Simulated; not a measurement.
Clean, relaxed (001) surface of C, space group R-3m (No. 166), as a single layer (top face towards +c; held atoms: 1):

```xyz
32
Lattice="9.8602 0.0000 0.0000 -4.9301 8.5392 0.0000 0.0000 0.0000 16.0016" Properties=species:S:1:pos:R:3 pbc="T T T"
C     2.4650    2.8464    8.0000
C     1.2325    4.9812    8.0000
C     0.0000    7.1160    8.0000
C     3.6976    0.7116    8.0000
C     4.9301    2.8464    8.0000
C     3.6976    4.9812    8.0000
C     2.4650    7.1160    8.0000
C     6.1626    0.7116    8.0000
C     7.3951    2.8464    8.0000
C     6.1626    4.9812    8.0000
C     4.9301    7.1160    8.0000
C     8.6277    0.7116    8.0000
C     0.0000    2.8464    8.0000
C    -1.2325    4.9812    8.0000
C    -2.4650    7.1160    8.0000
C     1.2325    0.7116    8.0000
C     2.4650    1.4232    8.0016
C     1.2325    3.5580    8.0016
C     0.0000    5.6928    8.0016
C    -1.2325    7.8276    8.0016
C     4.9301    1.4232    8.0016
C     3.6976    3.5580    8.0016
C     2.4650    5.6928    8.0016
C     1.2325    7.8276    8.0016
C     7.3951    1.4232    8.0016
C     6.1626    3.5580    8.0016
C     4.9301    5.6928    8.0016
C     3.6976    7.8276    8.0016
C     0.0000    1.4232    8.0016
C    -1.2325    3.5580    8.0016
C    -2.4650    5.6928    8.0016
C    -3.6976    7.8276    8.0016
```

These are results of an electronic-structure code, DFT PBE+D3(BJ), scalar-relativistic, plane waves, PAW, not measurements. Settings: cutoff 420 eV, Γ-centred mesh 2×2×1 on the computed 44-atom cell, Gaussian smearing of 0.05 eV; no spin polarisation. A dipole correction removes the field between periodic images along c.

dimethyl carbonate is put on the top face, one molecule per 84.2 Å², and relaxed from 3 starts; the cell is lengthened along c to keep the vacuum. E_ads is per molecule, from the clean relaxed slab and the free relaxed molecule; negative means bound; no zero-point or thermal terms, forces under 0.04 eV/Å, and the free molecule is spin-polarised where open-shell. Heights count from the highest slab atom. Δp counts per cell along +c.

```json
{"start": "flat, lowest atom H over a top C site", "E_ads (eV)": "-0.40", "molecule": "whole", "lowest atom's height (Å)": "2.70", "shortest contact": "H–C 2.87 Å", "Δp (e·Å)": "-0.006"}
{"start": "upright, lowest atom H over a top C site", "E_ads (eV)": "-0.27", "molecule": "whole", "lowest atom's height (Å)": "2.85", "shortest contact": "H–C 3.03 Å", "Δp (e·Å)": "+0.074"}
{"start": "heteroatom down, lowest atom H over a bridge C-C site", "E_ads (eV)": "-0.38", "molecule": "whole", "lowest atom's height (Å)": "2.72", "shortest contact": "H–C 2.84 Å", "Δp (e·Å)": "-0.011"}
```

Each end is the local minimum that its start leads to.

Wall time of the runs, where recorded: PBE+D3(BJ) single point (3 runs, 12 to 44 atoms), 1.7 to 8.6 s each on 4 threads of AMD EPYC 9R45 (Zen 5); PBE+D3(BJ) cell relaxation (2 atoms), 23 s on one thread of Intel Xeon Platinum 8375C (Ice Lake); PBE+D3(BJ) relaxation (4 runs, 32 to 44 atoms), 4.2 s to 6.5 min each on 4 threads of AMD EPYC 9R45 (Zen 5). Launch command of the longest: `dft run input.yaml --threads 4 --pin off --max-ram 10240MiB --backend cpu --events-out ev --progress --plain --runs-dir out`. This isn't a like-for-like benchmark. The hosts were shared with other jobs. The program was a development build.
